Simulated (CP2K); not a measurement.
TiCo3 under changes of volume

One of the cells (11.384 Å³/atom); the others are scaled copies at fixed shape and fractional positions:

```
CELL_PARAMETERS angstrom
3.57100 0.00000 0.00000
0.00000 3.57100 0.00000
0.00000 0.00000 3.57100
ATOMIC_POSITIONS crystal
Co 0.50000 0.50000 0.00000
Co 0.50000 0.00000 0.50000
Co 0.00000 0.50000 0.50000
Ti 0.00000 0.00000 0.00000
```

```yaml
Program: CP2K 2026.2
Functional: LDA
Potentials_or_basis: GTH_POTENTIALS Co GTH-PADE-q17, Ti GTH-PADE-q12; TZVP-MOLOPT-PBE-GTH, TZVP-MOLOPT-SR-GTH basis
Density_cutoff: 11565 eV
k_mesh: 8 × 8 × 8
Occupations: fermi-dirac, width 0.05 eV
Spin: collinear spin, ferromagnetic start
Starting_moments: "[2.0, 2.0, 2.0, 1.0] μB"
```

```tsv
volume (Å³/atom)	energy over the lowest point (meV/atom)	pressure (GPa)	moment (μB per cell)
10.929	0.00	-2.8	2.48
11.157	6.87	-7.2	2.59
11.384	19.93	-11.2	2.64
11.612	38.59	-14.9	2.68
11.840	?	?	?
```

Task: What does the run at 11.840 Å³/atom give?

Result: Energy over the lowest point 62.26 meV/atom; pressure -18.2 GPa; moment 2.71 μB per cell.

Worked out: A Birch-Murnaghan fit of order 2 (a polynomial in V^(-2/3)) to the other rows has its minimum at 10.81 Å³/atom, just outside them, with B0 = V·E''(V) = 242 GPa. It gives 62.32 meV/atom at 11.840 Å³/atom, against the run's 62.26, and -dE/dV = -18.3 GPa, against -18.2. A parabola through the other rows of the moment, of slope -0.0987 μB per Å³/atom there, extrapolates to 2.67 μB, against the run's 2.71.

Energies are extrapolated to zero smearing.

Caveats: the basis of atomic orbitals isn't converged, which shifts pressures, moduli and gaps.

Cost: 5 timed runs behind this (LDA single point; inputs of 4 atoms) took 2.2 to 4.4 min of wall time each (median 3.7 min), on 3 MPI ranks of Arm Neoverse V2. Launch command: `OMP_NUM_THREADS=1 mpirun -n 3 cp2k.psmp -i tico3_eos.inp -o tico3_eos.out`. The hosts were shared with other jobs, which can slow a run.
